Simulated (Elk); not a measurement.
# YbSn₃: Fourier components of the all-electron density

```xyz
4
Lattice="4.6830 0.0000 0.0000 0.0000 4.6830 0.0000 0.0000 0.0000 4.6830" Properties=species:S:1:pos:R:3 pbc="T T T"
Yb    0.0000    0.0000    0.0000
Sn    0.0000    2.3415    2.3415
Sn    2.3415    0.0000    2.3415
Sn    2.3415    2.3415    0.0000
```

Atoms are numbered in the order listed.

Conventional cell: a = 4.683 Å, b = 4.683 Å, c = 4.683 Å, α = 90.00°, β = 90.00°, γ = 90.00°. Around Yb (atom 1) lie 12 Sn at 3.31 Å. Around Sn (atom 2) lie 4 Yb at 3.31 Å and 8 Sn at 3.31 Å.

The geometry is COD entry 1541075, unchecked; take it as a test cell.

Semilocal functionals without a Hubbard term describe localised f shells poorly; where the shell is localised, the real material differs.

No spin–orbit coupling, which matters for the heavy atoms here.

These are results of DFT, PBE, all-electron APW+lo, Dirac cores, scalar-relativistic bands (Elk 11.2.3 with local patches), not measurements.

Settings: a Γ-centred 6×6×6 k mesh, Fermi–Dirac smearing of 0.0544 eV, R·Kmax = 8 on the mean sphere radius, lmax = 10, no spin polarisation; no run of a second program bears this one out, and levels, gaps and moments can depend on Elk's basis and start.

|F| is in electrons for the cell listed above (4 atoms), for atoms at rest (no thermal factor, no anomalous dispersion); h k l refer to that cell's reciprocal vectors, one member of each set of equal d and |F|.

```tsv
h k l	count	d (Å)	sin θ/λ (1/Å)	F modulus (e)
0 0 1	6	4.6830	0.107	19.50
0 1 -1	12	3.3114	0.151	?
1 1 1	8	2.7037	0.185	183.59
0 0 2	6	2.3415	0.214	176.44
1 2 0	24	2.0943	0.239	18.45
2 -1 -1	24	1.9118	0.262	?
2 -2 0	12	1.6557	0.302	156.10
2 -1 2	24	1.5610	0.320	17.12
3 0 0	6	1.5610	0.320	17.14
0 3 -1	24	1.4809	0.338	16.83
3 -1 1	24	1.4120	0.354	144.97
2 2 2	8	1.3519	0.370	141.82
0 3 -2	24	1.2988	0.385	16.06
3 -1 -2	48	1.2516	0.399	15.84
4 0 0	6	1.1707	0.427	130.90
1 0 -4	24	1.1358	0.440	15.22
2 -3 -2	24	1.1358	0.440	15.21
0 3 -3	12	1.1038	0.453	15.03
1 4 -1	24	1.1038	0.453	15.01
1 -3 -3	24	1.0744	0.465	124.29
4 0 -2	24	1.0472	0.477	122.32
4 1 -2	48	1.0219	0.489	14.48
3 -2 -3	24	0.9984	0.501	?
2 -4 -2	24	0.9559	0.523	115.36
0 3 -4	24	0.9366	0.534	13.81
5 0 0	6	0.9366	0.534	13.81
1 -4 3	48	0.9184	0.544	13.65
0 5 -1	24	0.9184	0.544	13.66
1 -5 1	32	0.9012	0.555	110.94
0 5 2	24	0.8696	0.575	13.19
```

**Question.** Fill in the row 3 -2 -3.

**Answer.** |F| = 14.31 e.

**Question.** Fill in the row 0 1 -1.

**Answer.** |F| = 19.13 e.

**Question.** Fill in the row 2 -1 -1.

**Answer.** |F| = 18.17 e.

**Question.** What is F(000)?

**Answer.** The number of electrons in the cell, 220.

The Elk run behind this (4 atoms in its input) needed 95 s on one thread (processor not recorded).
